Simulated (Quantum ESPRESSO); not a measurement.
# VO2: equation of state with PBEsol

Crystal: VO2.

```xyz
3
Lattice="2.5121 -1.5336 0.0000 2.5121 1.5336 0.0000 -1.5529 0.0000 4.8032" Properties=species:S:1:pos:R:3 pbc="T T T"
V     0.0000    0.0000    0.0000
O     0.0740    0.0000    3.8374
O     3.3972    0.0000    0.9658
```

The cell comes from a database or a generator and needn't be the stable form of this composition.

| Property | Result |
| --- | --- |
| Program | Quantum ESPRESSO 7.5 |
| Task | equation of state |
| Functional | PBEsol |
| Potentials or basis | PseudoDojo 0.4.1 SR PBEsol standard |
| Cutoff | 1143 eV |
| Density cutoff | 4572 eV |
| k mesh | 7 × 7 × 4 |
| Occupations | fermi-dirac, width 0.05 eV |
| Spin | collinear spin, ferromagnetic start |
| Starting moments | [2.0, 0.0, 0.0] μB |

- Equilibrium volume: 11.43 Å³/atom (rough: see the caveat)
- Bulk modulus at fixed shape and positions: 208 GPa (rough)

Energy against volume, from the lowest point:
| volume (Å³/atom) | energy (meV/atom) |
| --- | --- |
| 11.596 | 0.00 |
| 11.843 | 7.58 |
| 12.090 | 20.85 |
| 12.336 | 39.19 |
| 12.583 | 62.04 |
| 12.830 | 88.89 |
| 13.077 | 119.30 |

All runs of the series together: 12 min on 1 thread of Intel(R) Xeon(R) Platinum 8488C (Sapphire Rapids) (shared host).

Caveat: the minimum lies near or beyond the end of the volumes run; the cell was scaled at fixed shape and fractional positions, which overstates the stiffness of a crystal with free parameters, most of all of layers and chains.
